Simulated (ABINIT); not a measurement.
BaO: single point with PBE

Crystal: BaO.

```
Ba O
1.0
     0.00000    2.75000    2.75000
     2.75000    0.00000    2.75000
     2.75000    2.75000    0.00000
Ba O
1 1
Direct
  0.00000 0.00000 0.00000
  0.50000 0.50000 0.50000
```

```yaml
Program: ABINIT 10.8.3 (patched build)
Task: single point
Functional: PBE
Potentials_or_basis: JTH PAW PBE v2.0
Cutoff: 762 eV
k_mesh: 8 × 8 × 8
Occupations: fermi-dirac, width 0.05 eV
Spin: no spin polarisation
```

```yaml
Pressure: 4.2 GPa
Band_gap_on_the_k_mesh: 1.92 eV, direct
Valence_electrons_inside_the_program's_atomic_spheres: Ba 6.54; O 4.51
```

Levels at points of the mesh, in eV from the valence-band top:
| k point | band 4 | band 5 | band 6 | band 7 | band 8 | band 9 | band 10 | band 11 | band 12 |
| --- | --- | --- | --- | --- | --- | --- | --- | --- | --- |
| (0.00, 0.00, 0.00) | -10.37 | -10.37 | -0.41 | -0.41 | -0.41 | 3.64 | 4.68 | 4.68 | 4.68 |
| (0.50, 0.00, 0.00) | -10.49 | -10.49 | -2.07 | -1.57 | -1.57 | 4.96 | 7.23 | 7.23 | 8.25 |
| (0.50, 0.50, 0.00) | -10.99 | -10.99 | -0.19 | -0.19 | 0.00 | 1.92 | 6.07 | 9.00 | 9.48 |

Run time: 23 s on 1 thread of Intel(R) Xeon(R) Platinum 8488C (Sapphire Rapids) (shared host), peak memory 0.13 GiB.

Caveat: this set's barium file shifts pressures by 1.5 GPa and gaps by 0.1 eV against other sets; spin-orbit coupling is left out, which moves the levels of the heavy elements. A k mesh can miss the band edges.
